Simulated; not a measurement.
**NaTiS2: all-electron results**

```
Na Ti S
1.0
     1.73450    1.00141    6.86000
    -1.73450    1.00141    6.86000
     0.00000   -2.00283    6.86000
Na Ti S
1 1 2
Direct
  0.50000 0.50000 0.50000
  0.00000 0.00000 0.00000
  0.27400 0.27400 0.27400
  0.72600 0.72600 0.72600
```

Atom numbers follow the list: Na1, Ti2, S3, S4.

The geometry is COD entry 1538532, unchecked; take it as a test cell.

Spin polarisation is left out, and whether a magnetic state lies lower isn't shown here.

Levels of theory: DFT, LDA, all-electron LAPW, scalar-relativistic; DFT, LDA, PAW with the program's default frozen-core files, scalar-relativistic.

For LAPW: a Γ-centred 11×11×11 k mesh, Fermi–Dirac smearing of 0.08 eV, basis error target 1 meV/atom, no spin polarisation. PAW takes a cutoff of 420 eV at this cell (files made with PBE, cores remade for this functional). The runs share mesh, smearing and spin set-up. Values come from LAPW unless marked.

```
Pressure at this cell                                                                                                  : 5.81 GPa
Band gap                                                                                                               : none: with an odd electron count and no spin polarisation the bands can't all be full, a metal in this set-up (in compounds, spin order or a distortion in a larger cell can open a gap)
Stress xx, yy, zz (compression positive)                                                                               : 5.51, 5.51, 6.42 GPa
Largest force                                                                                                          : 2.804 eV/Å on S4
Density of states at the Fermi level (0.2 eV bin)                                                                      : 3.65 states/eV per cell
Löwdin charges (with 0.19 e of the cell spilling out of the atomic basis, so their sizes and signs hang on that basis) : Na1 0.62, Ti2 0.58, S3 -0.51 e
Bader charges (from the PAW run)                                                                                       : Na1 +0.82, Ti2 +1.53, S3 -1.17 e
Volume per atom                                                                                                        : 17.87 Å³
```

Timing: of two timed runs behind this (inputs of 4 atoms), the shorter needed 47 s of wall time and the longer 2.1 min, on one thread of Arm Neoverse V1. Launch command: `dft run input.yaml --threads 1 --pin off --max-ram 4096MiB --backend cpu --events-out ev --progress --plain --runs-dir out`. The hosts were shared, and the program was a development build.
